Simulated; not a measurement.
Crystal: GdP.

```
Gd P
1.0
     0.00000    2.86994    2.86994
     2.86994    0.00000    2.86994
     2.86994    2.86994    0.00000
Gd P
1 1
Cartesian
  0.0000 0.0000 0.0000
  2.8699 2.8699 2.8699
```

The cell comes from a database or a generator and needn't be the stable form of this composition.

Base run:

| Item | Value |
| --- | --- |
| Program | unnamed code |
| Functional | PBE |
| Potentials or basis | built-in PAW |
| Cutoff | 420 eV (not typed: the program's choice for these potentials) |
| k mesh | 7 × 7 × 7 |
| Occupations | fermi-dirac, width 0.05 eV |
| Spin | collinear spin, ferromagnetic start |
| Starting moments | [14.0, 0.0] μB |
| Fixed moment | 14 μB |

Its results: pressure 27.1 GPa; site moments Gd +8.31; P +2.78 μB.

Problem. The run is repeated on the same cell with these changes: fixed moment from 14 μB to 7 μB; moments at the start from [14.0, 0.0] to [7.0, 0.0]. What comes out?

Solution. Pressure -0.2 GPa; site moments Gd +6.94; P -0.07 μB.

Caveats: the total moment is fixed, so each spin has its own Fermi level; a cell with one magnetic atom can't hold antiferromagnetic order, which such compounds often take; the thresholds are loose for stress.

Time and hardware: of two timed runs behind this (PBE single point; inputs of 2 atoms), the shorter took 1.6 s of wall time and the longer 2.5 s, on 2 threads of Intel Xeon Platinum 8259CL (Skylake/Cascade Lake). The hosts were shared, so the times are rough. The program was a development build.
